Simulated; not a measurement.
# SnSeS: the effect of functional

The system is SnSeS.

```
Sn Se S
1.0
     3.76020    0.00000    0.00000
    -1.88010    3.25643    0.00000
     0.00000    0.00000    6.36403
Sn Se S
1 1 1
Direct
  0.33333 0.66667 0.00765
  0.00000 0.00000 0.75771
  0.66667 0.33333 0.23464
```

The cell comes from a database or a generator and needn't be the stable form of this composition.

Alike in all runs:

- Program: an electronic-structure code
- Task: band structure
- Potentials or basis: all-electron LAPW, scalar-relativistic
- Basis error allowed: 0.002 eV/atom
- k mesh: 8 × 8 × 4
- Occupations: fermi-dirac, width 0.05 eV
- Spin: no spin polarisation

| functional | cutoff | gap on the mesh (eV) | pressure (GPa) | largest force (eV/Å) |
| --- | --- | --- | --- | --- |
| PBEsol | 236 eV (chosen from the basis error) | ? | ? | ? |
| LDA | 237 eV (chosen from the basis error) | 0.85 | -2.3 | 0.08 |
| r2SCAN | 236 eV (chosen from the basis error) | 1.29 | -0.1 | 0.02 |

What does the run with functional PBEsol give?

gap on the mesh 0.93 eV; pressure -0.7 GPa; largest force 0.05 eV/Å.

Caveats: spin-orbit coupling is left out, which moves the levels of the heavy elements; this functional lacks dispersion, which binds the layers, so the pressure and a relaxed spacing across them are unreliable (some runs).

Wall time of the runs with 3 atoms in the input: LDA band structure, 25 s; PBEsol band structure, 25 s; r2SCAN band structure, 30 s. They ran on 2 threads of Arm Neoverse V1. Each time covers all that its run computed. The hosts were shared, so the times are rough. The program was a development build.
